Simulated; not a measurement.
# CuAgO2 (C2/m): one cell under locks on the spin, part 2 of 2

Task: run CuAgO2 (C2/m) at one cell with the spin set up in several ways. Cell and atoms stay fixed.

DFT PBEsol+U (U_eff = 1 eV on Cu d), plane waves, PAW. Earlier steps stand in the parts before.

### Step 4. Antiferromagnetic start, free

Contents of input.yaml:

```yaml
crystal:
  lattice:
    - [3.03780056, -1.40440026, 0.0]
    - [6.07560112, 2.80880052, 0.0]
    - [-1.81353033, 0.0, 5.58578103]
  atoms:
    - { symbol: Cu, position: [0.5, 0.25, 0.5], spin: 2.0 }
    - { symbol: Ag, position: [0.0, 0.0, 0.0] }
    - { symbol: O, position: [0.1457, 0.07285, 0.699] }
    - { symbol: O, position: [0.8543, 0.42715, 0.301] }
    - { symbol: Cu, position: [0.5, 0.75, 0.5], spin: -2.0 }
    - { symbol: Ag, position: [0.0, 0.5, 0.0] }
    - { symbol: O, position: [0.1457, 0.57285, 0.699] }
    - { symbol: O, position: [0.8543, 0.92715, 0.301] }
basis:
  ecutwfc: 420
  ecutrho_ratio: 4
kpoints:
  mp_grid: { grid: [7, 4, 4] }
hamiltonian:
  xc: pbesol
  hubbard:
    sites:
      - { site: 0, l: d, u_eff: 1.0, starting_ns: [{ spin: up, occupation_matrix: s0up }, { spin: down, occupation_matrix: s0down }] }
      - { site: 4, l: d, u_eff: 1.0, starting_ns: [{ spin: up, occupation_matrix: s4up }, { spin: down, occupation_matrix: s4down }] }
    occupation_matrices:
      s0up:
        matrix:
          - [0.97, 0.0, 0.0, 0.0, 0.0]
          - [0.0, 0.97, 0.0, 0.0, 0.0]
          - [0.0, 0.0, 0.97, 0.0, 0.0]
          - [0.0, 0.0, 0.0, 0.97, 0.0]
          - [0.0, 0.0, 0.0, 0.0, 0.97]
      s0down:
        matrix:
          - [0.93238, 0.10701, 7.0e-05, 0.15125, 0.00016]
          - [0.10701, 0.66565, -0.0002, -0.43018, -0.00045]
          - [7.0e-05, -0.0002, 0.17878, -0.00028, 0.35444]
          - [0.15125, -0.43018, -0.00028, 0.36197, -0.00063]
          - [0.00016, -0.00045, 0.35444, -0.00063, 0.81122]
      s4up:
        matrix:
          - [0.93238, 0.10701, 7.0e-05, 0.15125, 0.00016]
          - [0.10701, 0.66565, -0.0002, -0.43018, -0.00045]
          - [7.0e-05, -0.0002, 0.17878, -0.00028, 0.35444]
          - [0.15125, -0.43018, -0.00028, 0.36197, -0.00063]
          - [0.00016, -0.00045, 0.35444, -0.00063, 0.81122]
      s4down:
        matrix:
          - [0.97, 0.0, 0.0, 0.0, 0.0]
          - [0.0, 0.97, 0.0, 0.0, 0.0]
          - [0.0, 0.0, 0.97, 0.0, 0.0]
          - [0.0, 0.0, 0.0, 0.97, 0.0]
          - [0.0, 0.0, 0.0, 0.0, 0.97]
    ns_hold: { iters: 8 }
scf:
  occupations: { method: gaussian, width: 0.05 }
  lower_state_search: "off"
  max_iter: 150
output:
  forces: true
  stress: true
  eigenvalues: true
  populations: true
  hubbard: { sites: [{ site: 0, l: d }, { site: 4, l: d }] }
  write_density: true
  write_potential: true
  elf: true
  volumetric_format: npy
magnetization:
  spin_polarized: true
```

The typed matrices put 0.97 on the chosen orbitals and 0.02 on the others, and are held for 8 cycles.

On the command line:

```console
> dft run input.yaml --threads 4 --pin off --max-ram 6144MiB --backend cpu --events-out ev --progress --plain --runs-dir out
```

What it wrote (excerpt; [...] marks lines left out):

```text
Warning: RAYON_NUM_THREADS=4 ignored (pool sized by the plan → 4); use --threads N
Cu: projections on atomic orbitals take those of the free atom [Ne] 3s2 3p6 3d10 4s1, of charge +0.00 (hamiltonian.pseudopotentials.projection_atoms); the dataset's partial waves leave at most 2.0e-6 of an orbital's norm unspanned inside its sphere
Ag: projections on atomic orbitals take those of the free atom [Ar 3d10] 4s2 4p6 4d10 5s1, of charge +0.00 (hamiltonian.pseudopotentials.projection_atoms); the dataset's partial waves leave at most 1.2e-5 of an orbital's norm unspanned inside its sphere
O: projections on atomic orbitals take those of the free atom [He] 2s2 2p4, of charge +0.00 (hamiltonian.pseudopotentials.projection_atoms); the dataset's partial waves leave at most 1.9e-8 of an orbital's norm unspanned inside its sphere
[...]
Pseudopotentials: kind: paw
Pseudopotential: Cu, paw, valence charge 19, recommended cutoff 420 eV (normal), Cu.paw
Pseudopotential: Ag, paw, valence charge 19, recommended cutoff 420 eV (normal), Ag.paw
[...]
WARN: the starting moments were not kept: the SCF closed with an absolute magnetisation of 1.0e-5 μB, where they sum to 4 μB in size (2 sites). That is at most 0.1 of that sum. Measured as dr2_m measures the in/out step, that magnetisation stands 1.3e-11 eV from none, at or under the [...]
  specified occupation → Cu0 d_3D up: matrix, ‖Δ‖_F = 0.3012, Tr Δ = +0.2248, displaced = 0.1859, d_λ = 0.3012; orbital distance = 0.0000
  specified occupation → Cu0 d_3D dn: matrix, ‖Δ‖_F = 1.1540, Tr Δ = -1.6752, displaced = 0.8376, d_λ = 1.1540; orbital distance = 0.0059
  Cu4 d_3D: site group C2h (2/m); on the run's cell Ci (-1)
  Cu4 d_3D up     Tr n = 4.6252  λ = 0.672 0.972 0.991 0.994 0.996  [yz 0.83 Bg(1.00)/Ag(1.00) | x2-y2 0.64 Ag(1.00)/Ag(1.00) | xy 0.83 Bg(1.00)/Ag(1.00) | z2 0.77 Ag(1.00)/Ag(1.00) | xz 0.61 Ag(1.00)/Ag(1.00)]
  Cu4 d_3D dn     Tr n = 4.6252  λ = 0.672 0.972 0.991 0.994 0.996  [yz 0.83 Bg(1.00)/Ag(1.00) | x2-y2 0.64 Ag(1.00)/Ag(1.00) | xy 0.83 Bg(1.00)/Ag(1.00) | z2 0.77 Ag(1.00)/Ag(1.00) | xz 0.61 Ag(1.00)/Ag(1.00)]
  specified occupation → Cu4 d_3D up: matrix, ‖Δ‖_F = 1.1540, Tr Δ = -1.6752, displaced = 0.8376, d_λ = 1.1540; orbital distance = 0.0059
  specified occupation → Cu4 d_3D dn: matrix, ‖Δ‖_F = 0.3012, Tr Δ = +0.2248, displaced = 0.1859, d_λ = 0.3012; orbital distance = 0.0000
  Tr n, λ and their labels are of the run-group-symmetrised matrices; stabiliser: 8 of 8 elements of G0×{1,Θ} (closed), max defect 3.0e-6 at τ = 1.4e-4
```

Wall time 59 s (4 threads of Arm Neoverse N1, shared host); peak memory 0.93 GiB.

End state: no gap, pressure -3.9 GPa, no moment over 0.05 μB in any sphere, largest force component 0.33 eV/Å, 2 symmetry operations imposed. The program reports that the typed filling wasn't kept.

How the shells are filled (orbitals counted by the eigenvalues of the occupation matrices):

```
         shell  channel  electrons  over 0.8  0.2 to 0.8  under 0.2
Cu 3d (atom 1)       up       4.63         4           1          0
Cu 3d (atom 1)     down       4.63         4           1          0
```

Density in a lattice plane of the grid's cell (edges 6.69 and 5.87 Å, at 0.000 of the third edge), which holds Ag.

Ten even steps from ' ' (0.06 e/Å³) to '@' (21.11 e/Å³):
```
**==..              --++**==..              --++
::..                ..::::..                ..::
                                                
                                                
    ......                  ......              
    ......                  ......              
                                                
                                                
                                                
                                                
                                                
                ......                  ......  
                ......                  ......  
                                                
                                                
::::..                ..::::..                ..
**++--              ..==**++--              ..==
@@##--              --##@@##--              --##
```
Columns run along the first of these edges and rows up along the second, over one cell in 24 and 18 even steps from the bottom left corner. Atoms in the plane (fractional): Ag at (0.00, 0.00), Ag at (0.50, 0.00).

ELF in the same plane.

Ten even steps from '0' (0.04) to '9' (0.87):
```
875210002467875210002467
531111001355531111001355
112565200222112565200222
158988410000158988410000
689899610002689899610002
788898510003788898510003
588986200002588986200002
245542000001245542000001
011100000111011100000111
210000024554210000024554
520000268988520000268988
730001589888730001589888
620001699898620001699898
100001488985100001488985
122200256521122200256521
555310011113555310011113
876420001257876420001257
986420002468986420002468
```
Columns run along the first of these edges and rows up along the second, over one cell in 24 and 18 even steps from the bottom left corner. Atoms in the plane (fractional): Ag at (0.00, 0.00), Ag at (0.50, 0.00).

Both are smooth fields of the valence electrons: close to the nuclei they are not physical.

Maxima of ELF outside the ion cores: 0.87 beside O, off the lines to its neighbours, 0.5 Å from O; 0.84 in the shell around O, 0.6 Å from O.

ELF in the plane through atom 1 (Cu) and two of its nearest O neighbours, 7.2 Å on a side, that atom in the middle and its first bond to the right.

Values, 10 rows by 13 columns:
```
0.19 0.78 0.39 0.80 0.15 0.11 0.21 0.18 0.10 0.12 0.12 0.14 0.07
0.22 0.17 0.36 0.19 0.08 0.36 0.42 0.12 0.13 0.35 0.36 0.16 0.08
0.71 0.21 0.62 0.59 0.26 0.73 0.66 0.62 0.08 0.26 0.32 0.17 0.08
0.72 0.13 0.19 0.17 0.14 0.66 0.76 0.25 0.05 0.12 0.09 0.08 0.19
0.05 0.12 0.77 0.71 0.60 0.18 0.47 0.19 0.67 0.75 0.81 0.12 0.21
0.21 0.12 0.81 0.75 0.67 0.19 0.47 0.18 0.60 0.71 0.77 0.12 0.05
0.19 0.08 0.09 0.12 0.05 0.25 0.76 0.66 0.14 0.17 0.19 0.13 0.72
0.08 0.17 0.32 0.26 0.08 0.62 0.66 0.73 0.26 0.59 0.62 0.21 0.71
0.08 0.16 0.36 0.35 0.13 0.12 0.42 0.36 0.08 0.19 0.36 0.17 0.22
0.07 0.14 0.12 0.12 0.10 0.18 0.21 0.11 0.15 0.80 0.39 0.78 0.19
```
Atoms in the plane (Å from the middle): O (-1.9, 0.0), Cu (-2.1, 1.8), O (0.2, -1.8), Cu (0.0, 0.0), O (-0.2, 1.8), Cu (2.1, -1.8), O (1.9, 0.0).

### Step 5. No spin polarisation

Contents of input.yaml:

```yaml
crystal:
  lattice:
    - [3.03780056, -1.40440026, 0.0]
    - [6.07560112, 2.80880052, 0.0]
    - [-1.81353033, 0.0, 5.58578103]
  atoms:
    - { symbol: Cu, position: [0.5, 0.25, 0.5] }
    - { symbol: Ag, position: [0.0, 0.0, 0.0] }
    - { symbol: O, position: [0.1457, 0.07285, 0.699] }
    - { symbol: O, position: [0.8543, 0.42715, 0.301] }
    - { symbol: Cu, position: [0.5, 0.75, 0.5] }
    - { symbol: Ag, position: [0.0, 0.5, 0.0] }
    - { symbol: O, position: [0.1457, 0.57285, 0.699] }
    - { symbol: O, position: [0.8543, 0.92715, 0.301] }
basis:
  ecutwfc: 420
  ecutrho_ratio: 4
kpoints:
  mp_grid: { grid: [7, 4, 4] }
hamiltonian:
  xc: pbesol
  hubbard:
    sites: [{ site: 0, l: d, u_eff: 1.0 }, { site: 4, l: d, u_eff: 1.0 }]
scf:
  occupations: { method: gaussian, width: 0.05 }
  lower_state_search: "off"
  max_iter: 150
output:
  forces: true
  stress: true
  eigenvalues: true
  populations: true
  hubbard: { sites: [{ site: 0, l: d }, { site: 4, l: d }] }
```

On the command line:

```console
> dft run input.yaml --threads 4 --pin off --max-ram 6144MiB --backend cpu --events-out ev --progress --plain --runs-dir out
```

What it wrote (excerpt; [...] marks lines left out):

```text
Warning: RAYON_NUM_THREADS=4 ignored (pool sized by the plan → 4); use --threads N
Cu: projections on atomic orbitals take those of the free atom [Ne] 3s2 3p6 3d10 4s1, of charge +0.00 (hamiltonian.pseudopotentials.projection_atoms); the dataset's partial waves leave at most 2.0e-6 of an orbital's norm unspanned inside its sphere
Ag: projections on atomic orbitals take those of the free atom [Ar 3d10] 4s2 4p6 4d10 5s1, of charge +0.00 (hamiltonian.pseudopotentials.projection_atoms); the dataset's partial waves leave at most 1.2e-5 of an orbital's norm unspanned inside its sphere
O: projections on atomic orbitals take those of the free atom [He] 2s2 2p4, of charge +0.00 (hamiltonian.pseudopotentials.projection_atoms); the dataset's partial waves leave at most 1.9e-8 of an orbital's norm unspanned inside its sphere
[...]
[... 1 set-up line as earlier in the session ...]
[...]
Occupation matrices written to <dir>
--- Löwdin populations: 8 sites ---
  site symbol       q [e]
     0     Cu     17.8280
     1     Ag     18.3244
     2      O      6.8134
     3      O      6.8134
     4     Cu     17.8280
     5     Ag     18.3244
     6      O      6.8134
     7      O      6.8134
  spilling = 0.004415 (of n_electrons = 100.000000)
--- Occupation matrices: 2 shells (run DFT+U table (all-electron-ortho-atomic); ε = 2.61e-3) ---
  Cu0 d_3D: site group C2h (2/m); on the run's cell Ci (-1)
  Cu0 d_3D -      Tr n = 4.6252  λ = 0.672 0.972 0.991 0.994 0.996  [yz 0.83 Bg(1.00)/Ag(1.00) | x2-y2 0.64 Ag(1.00)/Ag(1.00) | xy 0.83 Bg(1.00)/Ag(1.00) | 2× z2 0.48 Ag(1.00)/Ag(1.00)]
  Cu4 d_3D: site group C2h (2/m); on the run's cell Ci (-1)
  Cu4 d_3D -      Tr n = 4.6252  λ = 0.672 0.972 0.991 0.994 0.996  [yz 0.83 Bg(1.00)/Ag(1.00) | x2-y2 0.64 Ag(1.00)/Ag(1.00) | xy 0.83 Bg(1.00)/Ag(1.00) | 2× z2 0.48 Ag(1.00)/Ag(1.00)]
  Tr n, λ and their labels are of the run-group-symmetrised matrices; stabiliser: 8 of 8 elements of G0×{1,Θ} (closed), max defect 1.3e-15 at τ = 5.5e-4
```

Run time: 19 s. Hardware: 4 threads of Arm Neoverse N1, shared host; peak memory 0.74 GiB.

It ends with no gap, pressure -3.9 GPa, no moment over 0.05 μB in any sphere, largest force component 0.33 eV/Å, 4 symmetry operations imposed.

How the shells are filled (orbitals counted by the eigenvalues of the occupation matrices):

```
         shell    channel  electrons  over 0.8  0.2 to 0.8  under 0.2
Cu 3d (atom 1)  each spin       4.63         4           1          0
```

### Step 6. Total moment held at first, then free, 2.00 μB per cell

input.yaml: that of step 5 with these lines changed.

```diff
@@ -6,3 +6,3 @@
   atoms:
-    - { symbol: Cu, position: [0.5, 0.25, 0.5] }
+    - { symbol: Cu, position: [0.5, 0.25, 0.5], spin: 1.0 }
     - { symbol: Ag, position: [0.0, 0.0, 0.0] }
@@ -10,3 +10,3 @@
     - { symbol: O, position: [0.8543, 0.42715, 0.301] }
-    - { symbol: Cu, position: [0.5, 0.75, 0.5] }
+    - { symbol: Cu, position: [0.5, 0.75, 0.5], spin: 1.0 }
     - { symbol: Ag, position: [0.0, 0.5, 0.0] }
@@ -33 +33,5 @@
   hubbard: { sites: [{ site: 0, l: d }, { site: 4, l: d }] }
+magnetization:
+  spin_polarized: true
+  initial_magnetization: 2.0
+  spin_locking: { lock_magnetization: soft, n_iters: 12 }
```

The lock is temporary (n_iters 12) and is released on the way.

On the command line:

```console
> dft run input.yaml --threads 4 --pin off --max-ram 6144MiB --backend cpu --events-out ev --progress --plain --runs-dir out
```

What it wrote (excerpt; [...] marks lines left out):

```text
Warning: output.stress: scf.convergence.dr2_threshold = 1e-7 eV (the SCF's general default) is looser than the 8e-10 eV advised for a printed stress (1e-10 eV for each atom of the cell: 8). What an SCF threshold leaves in a stress goes as its square root, and in the free energy as the [...]
Warning: RAYON_NUM_THREADS=4 ignored (pool sized by the plan → 4); use --threads N
Cu: projections on atomic orbitals take those of the free atom [Ne] 3s2 3p6 3d10 4s1, of charge +0.00 (hamiltonian.pseudopotentials.projection_atoms); the dataset's partial waves leave at most 2.0e-6 of an orbital's norm unspanned inside its sphere
Ag: projections on atomic orbitals take those of the free atom [Ar 3d10] 4s2 4p6 4d10 5s1, of charge +0.00 (hamiltonian.pseudopotentials.projection_atoms); the dataset's partial waves leave at most 1.2e-5 of an orbital's norm unspanned inside its sphere
O: projections on atomic orbitals take those of the free atom [He] 2s2 2p4, of charge +0.00 (hamiltonian.pseudopotentials.projection_atoms); the dataset's partial waves leave at most 1.9e-8 of an orbital's norm unspanned inside its sphere
[...]
[... 1 set-up line as earlier in the session ...]
[...]
WARN: the starting moments were not kept: the SCF closed with an absolute magnetisation of 4.4e-6 μB, where they sum to 2 μB in size (2 sites). That is at most 0.1 of that sum. Measured as dr2_m measures the in/out step, that magnetisation stands 5.6e-12 eV from none, at or under the [...]
     3      O      6.8134     0.0000
     4     Cu     17.8280    -0.0000
     5     Ag     18.3244     0.0000
     6      O      6.8134     0.0000
     7      O      6.8134     0.0000
  spilling = 0.004415 (of n_electrons = 100.000000)
--- Occupation matrices: 2 shells (run DFT+U table (all-electron-ortho-atomic); ε = 3.49e-4) ---
  Cu0 d_3D: site group C2h (2/m); on the run's cell Ci (-1)
  Cu0 d_3D up     Tr n = 4.6252  λ = 0.672 0.972 0.991 0.994 0.996  [yz 0.83 Bg(1.00)/Ag(1.00) | x2-y2 0.64 Ag(1.00)/Ag(1.00) | xy 0.83 Bg(1.00)/Ag(1.00) | z2 0.77 Ag(1.00)/Ag(1.00) | xz 0.61 Ag(1.00)/Ag(1.00)]
  Cu0 d_3D dn     Tr n = 4.6252  λ = 0.672 0.972 0.991 0.994 0.996  [yz 0.83 Bg(1.00)/Ag(1.00) | x2-y2 0.64 Ag(1.00)/Ag(1.00) | xy 0.83 Bg(1.00)/Ag(1.00) | z2 0.77 Ag(1.00)/Ag(1.00) | xz 0.61 Ag(1.00)/Ag(1.00)]
  Cu4 d_3D: site group C2h (2/m); on the run's cell Ci (-1)
  Cu4 d_3D up     Tr n = 4.6252  λ = 0.672 0.972 0.991 0.994 0.996  [yz 0.83 Bg(1.00)/Ag(1.00) | x2-y2 0.64 Ag(1.00)/Ag(1.00) | xy 0.83 Bg(1.00)/Ag(1.00) | z2 0.77 Ag(1.00)/Ag(1.00) | xz 0.61 Ag(1.00)/Ag(1.00)]
  Cu4 d_3D dn     Tr n = 4.6252  λ = 0.672 0.972 0.991 0.994 0.996  [yz 0.83 Bg(1.00)/Ag(1.00) | x2-y2 0.64 Ag(1.00)/Ag(1.00) | xy 0.83 Bg(1.00)/Ag(1.00) | z2 0.77 Ag(1.00)/Ag(1.00) | xz 0.61 Ag(1.00)/Ag(1.00)]
  Tr n, λ and their labels are of the run-group-symmetrised matrices; stabiliser: 8 of 8 elements of G0×{1,Θ} (closed), max defect 1.6e-6 at τ = 7.4e-5
```

It took 62 s on 4 threads of Arm Neoverse N1, shared host; peak memory 0.92 GiB.

Result: no gap, pressure -3.9 GPa, no moment over 0.05 μB in any sphere, largest force component 0.33 eV/Å, 4 symmetry operations imposed.

The shells' filling, with natural orbitals sorted by occupation:

```
         shell  channel  electrons  over 0.8  0.2 to 0.8  under 0.2
Cu 3d (atom 1)       up       4.63         4           1          0
Cu 3d (atom 1)     down       4.63         4           1          0
```

### Step 7. Total moment locked, 1.00 μB per cell

input.yaml: that of step 6 with these lines changed.

```diff
@@ -6,3 +6,3 @@
   atoms:
-    - { symbol: Cu, position: [0.5, 0.25, 0.5], spin: 1.0 }
+    - { symbol: Cu, position: [0.5, 0.25, 0.5], spin: 0.5 }
     - { symbol: Ag, position: [0.0, 0.0, 0.0] }
@@ -10,3 +10,3 @@
     - { symbol: O, position: [0.8543, 0.42715, 0.301] }
-    - { symbol: Cu, position: [0.5, 0.75, 0.5], spin: 1.0 }
+    - { symbol: Cu, position: [0.5, 0.75, 0.5], spin: 0.5 }
     - { symbol: Ag, position: [0.0, 0.5, 0.0] }
@@ -35,3 +35,3 @@
   spin_polarized: true
-  initial_magnetization: 2.0
-  spin_locking: { lock_magnetization: soft, n_iters: 12 }
+  initial_magnetization: 1.0
+  spin_locking: { lock_magnetization: hard }
```

The lock stays on to the end, so the result is a constrained state.

On the command line:

```console
> dft run input.yaml --threads 4 --pin off --max-ram 6144MiB --backend cpu --events-out ev --progress --plain --runs-dir out
```

What it wrote (excerpt; [...] marks lines left out):

```text
Warning: output.stress: scf.convergence.dr2_threshold = 1e-7 eV (the SCF's general default) is looser than the 8e-10 eV advised for a printed stress (1e-10 eV for each atom of the cell: 8). What an SCF threshold leaves in a stress goes as its square root, and in the free energy as the [...]
Warning: RAYON_NUM_THREADS=4 ignored (pool sized by the plan → 4); use --threads N
Cu: projections on atomic orbitals take those of the free atom [Ne] 3s2 3p6 3d10 4s1, of charge +0.00 (hamiltonian.pseudopotentials.projection_atoms); the dataset's partial waves leave at most 2.0e-6 of an orbital's norm unspanned inside its sphere
Ag: projections on atomic orbitals take those of the free atom [Ar 3d10] 4s2 4p6 4d10 5s1, of charge +0.00 (hamiltonian.pseudopotentials.projection_atoms); the dataset's partial waves leave at most 1.2e-5 of an orbital's norm unspanned inside its sphere
[...]
     5     Ag     18.3004     0.0919
     6      O      6.8203     0.1262
     7      O      6.8203     0.1262
  spilling = 0.004461 (of n_electrons = 100.000000)
--- Occupation matrices: 2 shells (run DFT+U table (all-electron-ortho-atomic); ε = 1.16e-3) ---
  Cu0 d_3D: site group C2h (2/m); on the run's cell Ci (-1)
  Cu0 d_3D up     Tr n = 4.7085  λ = 0.748 0.974 0.995 0.996 0.996  [yz 0.80 Bg(1.00)/Ag(1.00) | x2-y2 0.65 Ag(1.00)/Ag(1.00) | 3× z2 0.32 Ag(0.67)/Ag(1.00)]
  Cu0 d_3D dn     Tr n = 4.5497  λ = 0.628 0.964 0.973 0.991 0.993  [yz 0.85 Bg(1.00)/Ag(1.00) | x2-y2 0.64 Ag(0.99)/Ag(1.00) | xy 0.84 Bg(0.99)/Ag(1.00) | z2 0.60 Ag(1.00)/Ag(1.00) | z2 0.37 Ag(1.00)/Ag(1.00)]
  Cu4 d_3D: site group C2h (2/m); on the run's cell Ci (-1)
  Cu4 d_3D up     Tr n = 4.7085  λ = 0.748 0.974 0.995 0.996 0.996  [yz 0.80 Bg(1.00)/Ag(1.00) | x2-y2 0.65 Ag(1.00)/Ag(1.00) | 3× z2 0.32 Ag(0.67)/Ag(1.00)]
  Cu4 d_3D dn     Tr n = 4.5497  λ = 0.628 0.964 0.973 0.991 0.993  [yz 0.85 Bg(1.00)/Ag(1.00) | x2-y2 0.64 Ag(0.99)/Ag(1.00) | xy 0.84 Bg(0.99)/Ag(1.00) | z2 0.60 Ag(1.00)/Ag(1.00) | z2 0.37 Ag(1.00)/Ag(1.00)]
  Tr n, λ and their labels are of the run-group-symmetrised matrices; stabiliser: 4 of 8 elements of G0×{1,Θ} (closed), max defect 1.3e-15 at τ = 2.5e-4
```

It took 36 s on 4 threads of Arm Neoverse N1, shared host; peak memory 0.9 GiB.

End state: no gap, pressure -3.5 GPa, moments in spheres Cu 0.18; Ag 0.09; O 0.10 μB, largest force component 0.55 eV/Å, 4 symmetry operations imposed.

How the shells are filled (orbitals counted by the eigenvalues of the occupation matrices):

```
         shell  channel  electrons  over 0.8  0.2 to 0.8  under 0.2
Cu 3d (atom 1)       up       4.71         4           1          0
Cu 3d (atom 1)     down       4.55         4           1          0
```

### Step 8. All runs side by side

What follows sums up all 2 parts.

Energies count from the lowest free state and have the smearing extrapolated to zero.

| start | energy (meV/atom) | gap (eV) | pressure (GPa) | largest moment (μB) | SCF cycles | time |
| --- | --- | --- | --- | --- | --- | --- |
| ferromagnetic start, free, symmetry kept, no search | 0.0 | metal | -3.9 | 0.00 | 20 | 39 s |
| total moment held at first, then free, 2.00 μB per cell | 0.0 | metal | -3.9 | 0.00 | 29 | 62 s |
| ferromagnetic start, free, natural orbitals of the symmetric run filled by rank | 0.0 | metal | -3.9 | 0.00 | 23 | 47 s |
| antiferromagnetic start, free | 0.0 | metal | -3.9 | 0.00 | 22 | 59 s |
| no spin polarisation | 0.0 | metal | -3.9 | 0.00 | 13 | 19 s |
| total moment locked, 1.00 μB per cell [held] | 22.5 | metal | -3.5 | 0.18 | 14 | 36 s |

The 4 free runs end within about 1 meV/atom of each other. Spin polarisation gains nothing here. The cheapest of the held states, «total moment locked, 1.00 μB per cell», lies +23 meV/atom from the lowest free state; part of that can come from another filling of the orbitals. The lowest state found need not be the ground state, and the geometry wasn't relaxed for any of them.
